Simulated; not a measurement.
Crystal: MgO.

```
Mg O
1.0
     2.93802    0.00000    0.00000
    -1.46901    2.54440    0.00000
     0.00000    0.00000    2.67968
Mg O
1 1
Direct
  0.00000 0.00000 0.00000
  0.33333 0.66667 0.50000
```

Measurements of this composition are mostly on another form, of space group No. 225.

| Property | Result |
| --- | --- |
| Program | unnamed code |
| Task | relaxation of cell and atoms |
| Functional | r2SCAN |
| Potentials or basis | all-electron LAPW, scalar-relativistic |
| Basis error allowed | 0.001 eV/atom |
| k mesh | 10 × 10 × 10 |
| Occupations | fermi-dirac, width 0.05 eV |
| Spin | no spin polarisation |

At the start: volume 10.02 Å³/atom.

Question: How do energy, volume and symmetry change on relaxing?

Answer: Over 6 steps the energy falls by 6.1 meV/atom and the volume is 9.65 Å³/atom (-3.6 %); space group P-6m2 (No. 187, to 0.05 Å).

The path:
| step | energy change (eV) | largest force (eV/Å) | volume (Å³) |
| --- | --- | --- | --- |
| 1 | 0.0000 | 0.0000 | 20.03 |
| 2 | -0.0086 | 0.0000 | 19.69 |
| 3 | -0.0118 | 0.0000 | 19.27 |
| 4 | -0.0122 | 0.0000 | 19.29 |
| 5 | -0.0122 | 0.0000 | 19.31 |
| 6 | -0.0122 | 0.0000 | 19.31 |

Final structure:
```
CELL_PARAMETERS angstrom
2.90135 0.00000 0.00000
-1.45068 2.51265 0.00000
0.00000 0.00000 2.64848
ATOMIC_POSITIONS crystal
Mg 0.00000 0.00000 0.00000
O 0.33333 0.66667 0.50000
```

Timing: the r2SCAN cell relaxation behind this (2 atoms in its input) needed 77 s of wall time on one thread of Arm Neoverse N1, with a peak memory of 0.32 GiB. The command was `dft run input.yaml --threads 1 --pin off --max-ram 3072MiB --backend cpu --events-out ev --progress --plain --runs-dir out`. The host was shared, and the program was a development build.
